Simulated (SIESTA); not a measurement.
**ThSi2 under changes of volume**

One of the cells (19.732 Å³/atom); the others are scaled copies at fixed shape and fractional positions:

```
Th Si
1.0
     4.01139    0.00000    0.00000
    -2.00570    3.47397    0.00000
     0.00000    0.00000    4.24795
Th Si
1 2
Direct
  0.00000 0.00000 0.00000
  0.66667 0.33333 0.50000
  0.33333 0.66667 0.50000
```

* Program: SIESTA 5.4.2
* Functional: LDA-PZ
* Potentials or basis: PseudoDojo 0.4 standard with unnamed-code NC actinides (LDA and PBE files)
* Basis: DZP (energy shift 0.01 Ry; radii capped at 9.5 bohr)
* Grid cutoff: 800 Ry
* Energy shift: 0.01 Ry
* k mesh: 8 × 8 × 6
* Occupations: fermi-dirac, width 0.05 eV
* Spin: no spin polarisation

| volume (Å³/atom) | energy over the lowest point (meV/atom) | pressure (GPa) |
| --- | --- | --- |
| 18.572 | 109.58 | 16.8 |
| 18.959 | 73.36 | 13.2 |
| 19.345 | ? | ? |
| 19.732 | 23.97 | 7.6 |
| 20.119 | 9.29 | 4.8 |
| 20.506 | 0.00 | 2.5 |

Problem. What does the run at 19.345 Å³/atom give?

Solution. Energy over the lowest point 45.06 meV/atom; pressure 10.1 GPa.

Worked out: A Birch-Murnaghan fit of order 3 (a polynomial in V^(-2/3)) to the other rows has its minimum at 21.07 Å³/atom, just outside them, with B0 = V·E''(V) = 94 GPa and B' = 5.5 at fixed shape and positions, which overstates the stiffness. It gives 45.16 meV/atom at 19.345 Å³/atom, against the run's 45.06, and -dE/dV = 10.2 GPa, against 10.1.

Energies are extrapolated to zero smearing.

Caveats: semicore shells carry a single zeta, which can move pressures by several GPa and volumes by a few percent; the potentials were made for another functional, which shifts forces and pressure; the basis of atomic orbitals isn't converged, which shifts pressures, moduli and gaps.

Time and hardware: 6 timed runs behind this (LDA-PZ single point; inputs of 3 atoms) took 72 to 83 s of wall time each (median 76 s), on one thread of Arm Neoverse V2. Launch command of the longest: `siesta < ThSi2.fdf > ThSi2.out 2>&1`. The hosts were shared with other jobs.
